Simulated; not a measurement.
# InGaP2 (R3m): a series of runs

The runs below take InGaP2 through single point, equation of state, with PBEsol.

Program: an electronic-structure code. These are calculated values, not measurements. Logs are shortened: lines on timing, memory, paths and dates and some standing lists are left out, and cuts for length are marked.

## Step 1: The structure

Symmetry: R3m, No. 160, trigonal system. The conventional cell has a = 4.055 Å, b = 4.055 Å, c = 19.903 Å, α = 90.00°, β = 90.00°, γ = 120.00°. In (site symmetry 3m) has 4 P at 2.52 to 2.58 Å as nearest neighbours. Ga (site symmetry 3m) has 4 P at 2.38 to 2.45 Å as nearest neighbours. Around P (site symmetry 3m) lie 3 Ga at 2.45 Å and 1 In at 2.58 Å. P (site symmetry 3m) has 1 Ga at 2.38 Å and 3 In at 2.52 Å as nearest neighbours.

The cell comes from a database or a generator and needn't be the stable form of this composition.

## Step 2: Single point, PBEsol, 22.20 Å³/atom (volume scaled by 0.94)

Input file input.yaml:

```yaml
crystal:
  lattice:
    - [1.9859852183, 1.1466091004, 6.4989100205]
    - [-1.9859852183, 1.1466091004, 6.4989100205]
    - [0.0, -2.2932182008, 6.4989100205]
  atoms:
    - { symbol: In, position: [0.499753, 0.499753, 0.499753] }
    - { symbol: Ga, position: [0.999781, 0.999781, 0.999781] }
    - { symbol: P, position: [0.370042, 0.370042, 0.370042] }
    - { symbol: P, position: [0.880425, 0.880425, 0.880425] }
hamiltonian:
  xc: pbesol
  pseudopotentials: { kind: paw }
kpoints:
  mp_grid: { grid: [8, 8, 8] }
scf:
  occupations: { method: fermi_dirac, width: 0.05 }
output:
  forces: true
  stress: true
  eigenvalues: true
```

Potentials or basis: built-in PAW.

Run with:

```sh
> dft run input.yaml --threads 2 --pin off --max-ram 5632MiB --backend cpu --events-out ev --progress --plain --runs-dir out
```

The log of the run:

```text
Warning: RAYON_NUM_THREADS=2 ignored (pool sized by the plan → 2); use --threads N
basis.fft_grid_basis auto: the FFT boxes are laid along the combinations [[1, 0, -1], [0, 1, -1], [0, 0, 1]] of the cell's own vectors, 3.972, 3.972 and 6.892 Å long. The dense box has 27×27×48 points. Along the cell's own vectors, as sized, it would have 48×48×48, 3.16 times as many. Of the 6 symmetry operations that the crystal satisfies within crystal.symmetry.tolerance (time reversal apart; of a slab, those that keep its plane) the dense box along the cell's own vectors carries 6, and the one as laid loses 4 of those. basis.fft_grid_basis: typed keeps the cell's own vectors: state it where this run's energies or levels are differenced outside the engine with another run's, or held beside a run that keeps those vectors.
Engine: dft, x86_64-unknown-linux-gnu
Pseudopotentials: kind: paw
Pseudopotential: In, paw, valence charge 13, recommended cutoff 420 eV (normal), In.paw
Pseudopotential: Ga, paw, valence charge 13, recommended cutoff 420 eV (normal), Ga.paw
Pseudopotential: P, paw, valence charge 5, recommended cutoff 420 eV (normal), P.paw
Functional definition: PBEsol
  exchange = pbesol_x
  correlation = pbesol_c
Crystal: 4 atoms, lattice volume = 88.794 Å³
Basis set: ecut = 420 eV, 1755 PW (Γ), FFT grids on a1−a3, a2−a3, a3, exchange–correlation on 54×54×96 points (8 copies of the dense FFT grid, shifted against one another)
Bands: 22, of which v1, the nominal top of the filled ones, is band 18 counted from 1 (17 counted from 0)
Symmetry: 6 space group operations
Space group: R3m (ITA 160), of the structure as read, at distance tolerance 4.5e-5 Å
k-points: 65 of 512 (time reversal used)
Non-local potential: In, projectors of the file, l = 0: 2, l = 1: 2, l = 2: 2, l = 3: 2
Non-local potential: Ga, projectors of the file, l = 0: 2, l = 1: 2, l = 2: 3, l = 3: 1
Non-local potential: P, projectors of the file, l = 0: 2, l = 1: 2, l = 2: 2
PAW form: soft (Blöchl's): semilocal exchange-correlation on the pseudo side does not see the compensation charge
PAW frozen core: In, regenerated for the run's functional, and the local potential with it (the file was generated under x = pbe(κ = 0.804, μ = 0.2195149727645171), c = pbe(β = 0.06672455060314922))
PAW frozen core: Ga, regenerated for the run's functional, and the local potential with it (the file was generated under x = pbe(κ = 0.804, μ = 0.2195149727645171), c = pbe(β = 0.06672455060314922))
PAW frozen core: P, regenerated for the run's functional, and the local potential with it (the file was generated under x = pbe(κ = 0.804, μ = 0.2195149727645171), c = pbe(β = 0.06672455060314922))
PAW one-centre angular grid: In, 590 points (default); XC on 64 Gauss nodes
PAW one-centre angular grid: Ga, 590 points (default); XC on 64 Gauss nodes
PAW one-centre angular grid: P, 110 points (default); XC on 64 Gauss nodes
Initial density: superposition of atomic densities (neutral atoms: chi_scale 0, normalization atom), corrected by the library's trained network
Initial wavefunctions: pseudopotential atomic-orbital guess
Functional: x = pbesol(κ = 0.804, μ = 0.12345679012345678), c = pbesol(β = 0.046)
SCF iter   1: F=—  HF=-10749.779245 eV  |F-HF|=—  |Δ(HF+E_count)|=         —  Δρ=5.08e-3  dr2=3.70e-2  ethr=1.77e-3  ⟨swp⟩=6.7  Hψ=7780  notcnv=0
preconditioner: auto → Resta (q_TF=auto, 2.347 Å⁻¹)  ε∞=4.0  [insulator: Δε(μ)=0.803 eV  Ē_g=13.573 eV  σ=0.050 eV  W_gap=1.00  n_scr=22 (ndim 8)  ℏωp=23.6 eV  f_vac=0.013  D(μ)=0.00/eV (n_scr^D=0)  ε∞_Penn≈4.0]
SCF iter   2: F=—  HF=-10749.766053 eV  |F-HF|=—  |Δ(HF+E_count)|=   1.32e-2  Δρ=2.26e-3  dr2=6.84e-3  ethr=1.03e-4  ⟨swp⟩=2.0  Hψ=2394  notcnv=0
SCF iter   3: F=—  HF=-10749.764496 eV  |F-HF|=—  |Δ(HF+E_count)|=   1.56e-3  Δρ=6.88e-4  dr2=4.48e-4  ethr=1.90e-5  ⟨swp⟩=2.0  Hψ=2596  notcnv=0
SCF iter   4: F=—  HF=-10749.764410 eV  |F-HF|=—  |Δ(HF+E_count)|=   8.59e-5  Δρ=3.18e-4  dr2=1.45e-4  ethr=1.24e-6  ⟨swp⟩=2.0  Hψ=2613  notcnv=0
SCF iter   5: F=—  HF=-10749.764439 eV  |F-HF|=—  |Δ(HF+E_count)|=   2.93e-5  Δρ=1.06e-4  dr2=1.63e-5  ethr=4.03e-7  ⟨swp⟩=2.0  Hψ=2602  notcnv=0
SCF iter   6: F=—  HF=-10749.764451 eV  |F-HF|=—  |Δ(HF+E_count)|=   1.15e-5  Δρ=3.50e-5  dr2=1.28e-6  ethr=4.53e-8  ⟨swp⟩=2.0  Hψ=2286  notcnv=0
SCF iter   7: F=-10749.764452 eV  HF=-10749.764452 eV  |F-HF|=7.97e-8  |Δ(HF+E_count)|=   1.49e-6  Δρ=8.15e-6  dr2=6.43e-8  ethr=2.78e-10  ⟨swp⟩=5.5  Hψ=7757  notcnv=0
SCF 1 converged in 7 iterations: F = -10749.764452 eV  dr2 = 6.43e-8
SCF converged after 7 iterations
Free energy (F): -10749.764452 eV
Harris-Foulkes:  -10749.764452 eV  (|F-HF|=7.97e-8)
Internal energy: -10749.764450 eV  (E = F + TS)
E sigma→0 (E₀):  -10749.764451 eV
Entropy (-TS):   -0.000002 eV (-0.001 meV/atom)
Fermi energy:    7.761931 eV
--- Per-component energies (eV) ---
  E_band       = -105.987132
  E_kinetic    = 501.056791
  E_local      = -3588.933891  (includes V_loc(G=0)·N_el)
  E_nonlocal   = 863.235805
  E_hartree    = 1564.927227
  E_xc         = -404.354898
  E_vxc        = -279.928694  (∫ρ·V_xc dr)
  E_paw        = -7143.036691  (= ΣΔE_a)
  E_vpaw       = -731.273129  (= ΣTr[D̂ρ^β])
  E_aug_tail   = -0.000078  (compensation charges beyond the density's cutoff)
  E_ewald      = -2543.849787
  E_core_change = 1.191072  (= ΣΔE_core)
  E_smearing   = -0.000002  (= −TS)
  E_closure    = -0.000000  (closes the sum)
  Σ components = -10749.764452   (vs F -10749.764452, Δ=0.00e0)
--- Forces (eV/Å), atoms counted from 1 ---
  atom   1  In     0.00000000     0.00000000    -0.14276643
  atom   2  Ga     0.00000000     0.00000000     0.08477421
  atom   3  P      0.00000000     0.00000000     0.00537689
  atom   4  P      0.00000000    -0.00000000     0.05263151
  max |Σ_I F_I| component: 1.62e-5 eV/Å
--- Stress (GPa, compression-positive) ---
        1.806736       0.000000       0.000000
        0.000000       1.806736       0.000000
        0.000000       0.000000       1.963197
  P = ⅓ Tr σ = 1.8589 GPa (18.589 kbar)
--- Band table (eV; the first three rows and the last of 65) ---
  k-point 0: bands = ["-7.4836", "-7.4096", "-7.4096", "-7.3388", "-7.3388", "-7.0062", "-6.9323", "-6.9323", "-6.7598", "-6.7598", "-4.9411", "-2.9280", "0.8547", "6.0526", "6.0526", "7.1447", "7.3266", "7.3266", "8.1328", "9.0480", "11.0543", "11.0543"]
  k-point 1: bands = ["-7.4818", "-7.4159", "-7.4049", "-7.3410", "-7.3381", "-7.0130", "-6.9347", "-6.9199", "-6.7674", "-6.7583", "-4.7590", "-2.8096", "0.9712", "4.9470", "5.8487", "6.0029", "6.9262", "6.9669", "9.1561", "9.8535", "10.8290", "11.5194"]
  k-point 2: bands = ["-7.4800", "-7.4289", "-7.3944", "-7.3459", "-7.3357", "-7.0495", "-6.9178", "-6.8931", "-6.7834", "-6.7513", "-4.2418", "-2.5075", "1.1780", "3.5716", "4.2425", "5.4451", "6.1710", "6.2970", "9.5516", "10.3507", "10.7764", "12.3331"]
  k-point 64: bands = ["-7.4800", "-7.4085", "-7.4085", "-7.3379", "-7.3379", "-7.0170", "-6.9340", "-6.9340", "-6.7604", "-6.7604", "-4.3297", "-4.0168", "3.3036", "3.6258", "6.2840", "6.2840", "6.9058", "6.9058", "8.5742", "9.7375", "11.5549", "11.5549"]
```

It took 5.8 s on 2 threads of Intel Xeon at 2.70GHz, shared host; peak memory 0.43 GiB.

What came out:

```yaml
Free_energy: -10749.7645 eV
Pressure: 1.9 GPa
Largest_force: 0.143 eV/Å
Band_gap_on_the_k_mesh: 0.81 eV, direct
```

Caveat: spin-orbit coupling is left out, which moves the levels of the heavy elements; the PAW data sets come from PBE, with cores solved anew for the run's functional, which leaves a small shift of forces and pressure.

## Step 3: Single point, PBEsol, 22.67 Å³/atom (volume scaled by 0.96)

Edit input.yaml of step 2 so:

```diff
@@ -2,5 +2,5 @@
   lattice:
-    - [1.9859852183, 1.1466091004, 6.4989100205]
-    - [-1.9859852183, 1.1466091004, 6.4989100205]
-    - [0.0, -2.2932182008, 6.4989100205]
+    - [1.9999714905, 1.1546840784, 6.5446785004]
+    - [-1.9999714905, 1.1546840784, 6.5446785004]
+    - [0.0, -2.3093681569, 6.5446785004]
   atoms:
```

Potentials or basis: built-in PAW.

Run with:

```sh
> dft run input.yaml --threads 2 --pin off --max-ram 5632MiB --backend cpu --events-out ev --progress --plain --runs-dir out
```

Wall time 8.1 s (2 threads of Intel Xeon at 2.70GHz, shared host); peak memory 0.44 GiB.

It converged, with:

```yaml
Free_energy: -10749.7764 eV
Pressure: 0.2 GPa
Largest_force: 0.105 eV/Å
Band_gap_on_the_k_mesh: 0.70 eV, direct
```

Caveat: spin-orbit coupling is left out, which moves the levels of the heavy elements; the PAW data sets come from PBE, with cores solved anew for the run's functional, which leaves a small shift of forces and pressure.

## Step 4: Single point, PBEsol, 23.14 Å³/atom (volume scaled by 0.98)

Edit input.yaml of step 3 so:

```diff
@@ -2,5 +2,5 @@
   lattice:
-    - [1.9999714905, 1.1546840784, 6.5446785004]
-    - [-1.9999714905, 1.1546840784, 6.5446785004]
-    - [0.0, -2.3093681569, 6.5446785004]
+    - [2.0137648332, 1.1626476685, 6.5898156406]
+    - [-2.0137648332, 1.1626476685, 6.5898156406]
+    - [0.0, -2.3252953371, 6.5898156406]
   atoms:
@@ -21 +21,5 @@
   eigenvalues: true
+  write_density: true
+  write_potential: true
+  elf: true
+  volumetric_format: npy
```

Run with:

```sh
> dft run input.yaml --threads 2 --pin off --max-ram 5632MiB --backend cpu --events-out ev --progress --plain --runs-dir out
```

It took 11 s on 2 threads of Intel Xeon at 2.70GHz, shared host; peak memory 0.45 GiB.

Results (log left out):

```
Free energy            : -10749.7697 eV
Pressure               : -1.3 GPa
Largest force          : 0.070 eV/Å
Band gap on the k mesh : 0.59 eV, direct
```

Caveat: spin-orbit coupling is left out, which moves the levels of the heavy elements; the PAW data sets come from PBE, with cores solved anew for the run's functional, which leaves a small shift of forces and pressure.

## Step 5: Single point, PBEsol, 23.62 Å³/atom

Edit input.yaml of step 4 so:

```diff
@@ -2,5 +2,5 @@
   lattice:
-    - [2.0137648332, 1.1626476685, 6.5898156406]
-    - [-2.0137648332, 1.1626476685, 6.5898156406]
-    - [0.0, -2.3252953371, 6.5898156406]
+    - [2.0273717651, 1.1705036343, 6.6343427726]
+    - [-2.0273717651, 1.1705036343, 6.6343427726]
+    - [0.0, -2.3410072687, 6.6343427726]
   atoms:
```

Run with:

```sh
> dft run input.yaml --threads 2 --pin off --max-ram 5632MiB --backend cpu --events-out ev --progress --plain --runs-dir out
```

Run time: 14 s. Hardware: 2 threads of Intel Xeon at 2.70GHz, shared host; peak memory 0.45 GiB.

Results (log left out):

| Property | Result |
| --- | --- |
| Free energy | -10749.7466 eV |
| Pressure | -2.6 GPa |
| Largest force | 0.056 eV/Å |
| Band gap on the k mesh | 0.48 eV, direct |

Caveat: spin-orbit coupling is left out, which moves the levels of the heavy elements; the PAW data sets come from PBE, with cores solved anew for the run's functional, which leaves a small shift of forces and pressure.

## Step 6: Single point, PBEsol, 24.09 Å³/atom (volume scaled by 1.02)

Edit input.yaml of step 5 so:

```diff
@@ -2,5 +2,5 @@
   lattice:
-    - [2.0273717651, 1.1705036343, 6.6343427726]
-    - [-2.0273717651, 1.1705036343, 6.6343427726]
-    - [0.0, -2.3410072687, 6.6343427726]
+    - [2.0407984595, 1.1782555399, 6.6782800979]
+    - [-2.0407984595, 1.1782555399, 6.6782800979]
+    - [0.0, -2.3565110799, 6.6782800979]
   atoms:
@@ -21,5 +21 @@
   eigenvalues: true
-  write_density: true
-  write_potential: true
-  elf: true
-  volumetric_format: npy
```

Potentials or basis: built-in PAW.

Run with:

```sh
> dft run input.yaml --threads 2 --pin off --max-ram 5632MiB --backend cpu --events-out ev --progress --plain --runs-dir out
```

Wall time 7.7 s (2 threads of Intel Xeon at 2.70GHz, shared host); peak memory 0.45 GiB.

Results (log left out):

```
Free energy            : -10749.7088 eV
Pressure               : -3.8 GPa
Largest force          : 0.070 eV/Å
Band gap on the k mesh : 0.37 eV, direct
```

Caveat: spin-orbit coupling is left out, which moves the levels of the heavy elements; the PAW data sets come from PBE, with cores solved anew for the run's functional, which leaves a small shift of forces and pressure.

## Step 7: Single point, PBEsol, 24.56 Å³/atom (volume scaled by 1.04)

Edit input.yaml of step 6 so:

```diff
@@ -2,5 +2,5 @@
   lattice:
-    - [2.0407984595, 1.1782555399, 6.6782800979]
-    - [-2.0407984595, 1.1782555399, 6.6782800979]
-    - [0.0, -2.3565110799, 6.6782800979]
+    - [2.0540507689, 1.1859067643, 6.7216467682]
+    - [-2.0540507689, 1.1859067643, 6.7216467682]
+    - [0.0, -2.3718135287, 6.7216467682]
   atoms:
```

Run with:

```sh
> dft run input.yaml --threads 2 --pin off --max-ram 5632MiB --backend cpu --events-out ev --progress --plain --runs-dir out
```

It took 9.3 s on 2 threads of Intel Xeon at 2.70GHz, shared host; peak memory 0.45 GiB.

It converged, with:

* Free energy: -10749.6580 eV
* Pressure: -4.8 GPa
* Largest force: 0.083 eV/Å
* Band gap on the k mesh: 0.27 eV, direct

Caveat: spin-orbit coupling is left out, which moves the levels of the heavy elements; the PAW data sets come from PBE, with cores solved anew for the run's functional, which leaves a small shift of forces and pressure.

## Step 8: Single point, PBEsol, 25.03 Å³/atom (volume scaled by 1.06)

Edit input.yaml of step 7 so:

```diff
@@ -2,5 +2,5 @@
   lattice:
-    - [2.0540507689, 1.1859067643, 6.7216467682]
-    - [-2.0540507689, 1.1859067643, 6.7216467682]
-    - [0.0, -2.3718135287, 6.7216467682]
+    - [2.0671342475, 1.1934605142, 6.7644609593]
+    - [-2.0671342475, 1.1934605142, 6.7644609593]
+    - [0.0, -2.3869210286, 6.7644609593]
   atoms:
```

Run with:

```sh
> dft run input.yaml --threads 2 --pin off --max-ram 5632MiB --backend cpu --events-out ev --progress --plain --runs-dir out
```

Run time: 10 s. Hardware: 2 threads of Intel Xeon at 2.70GHz, shared host; peak memory 0.45 GiB.

The run converged. Its results:

```yaml
Free_energy: -10749.5956 eV
Pressure: -5.7 GPa
Largest_force: 0.094 eV/Å
Band_gap_on_the_k_mesh: 0.17 eV, direct
```

Caveat: spin-orbit coupling is left out, which moves the levels of the heavy elements; the PAW data sets come from PBE, with cores solved anew for the run's functional, which leaves a small shift of forces and pressure.

## Step 9: Equation of state, PBEsol

Potentials or basis: built-in PAW.

This step only gathers the single runs of the series.

Results:

```
Equilibrium volume                        : 22.73 Å³/atom
Bulk modulus at fixed shape and positions : 75 GPa
Pressure derivative of the bulk modulus   : 4.7
```

Energy against volume, from the lowest point:
```
volume (Å³/atom)  energy (meV/atom)
          22.198               2.98
          22.671               0.00
          23.143               1.66
          23.615               7.44
          24.088              16.89
          24.560              29.60
          25.032              45.19
```

Caveat: the cell was scaled at fixed shape and fractional positions, which overstates the stiffness of a crystal with free parameters, most of all of layers and chains.
